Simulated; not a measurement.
Runs of the program on PbO (Litharge). The structure is tetragonal, space group P4/nmm (No. 129). The conventional cell has a = 3.990 Å, b = 3.990 Å, c = 5.010 Å, α = 90.00°, β = 90.00°, γ = 90.00°. Pb (site symmetry 4mm) has 4 O at 2.33 Å as nearest neighbours. O (site symmetry -4m2) is surrounded by 4 Pb at 2.33 Å.

| potentials or basis | cutoff (eV) | gap on the mesh (eV) | pressure (GPa) | largest force (eV/Å) |
| --- | --- | --- | --- | --- |
| built-in PAW earlier set | 930 | 1.41 | 3.0 | - |
| built-in PAW | 420 | 1.41 | 3.0 | 0.01 |
| NC | 1240 | 1.42 | 3.0 | 0.01 |
| SPMS NC | 1034 | 1.40 | 2.8 | (a) |
| PseudoDojo standard (PBE files) | 1143 | 1.41 | 2.9 | 0.03 |
| SSSP efficiency PAW | 680 | 1.41 | 3.6 | 0.09 |
| JTH PAW | 1800 | 1.42 | 3.1 | (b) |
| built-in PAW earlier set | 900 | 1.41 | 3.1 | - |
| PseudoDojo stringent (PBE files) | 1252 | 1.42 | 2.8 | 0.04 |

Alike in all rows: task band structure; level PBE; no spin polarisation; cell as given; k mesh 7 × 7 × 6; smearing fermi-dirac 0.05 eV.

Problem. Fill in the values left out.

Solution. (a) 0.06; (b) 0.02.

Caveats: the k mesh misses the band edges, so the gap on the mesh is wider than the one along the path; spin-orbit coupling is left out, which as a rule narrows the gap of such compounds by several tenths of an eV.

A k mesh can miss the band edges, and the runs leave out spin-orbit coupling on Pb.

The runs don't all hold the same shells in valence.

Run times: 9 timed runs behind this (PBE band structure; inputs of 4 atoms) took 9 to 50 s of wall time each (median 22 s), on 2 threads of Arm Neoverse V2. Launch command: `dft run input.yaml --threads 2 --pin off --max-ram 5632MiB --backend cpu --events-out ev --progress --plain --runs-dir out`. The hosts were shared with other jobs. The program was a development build.
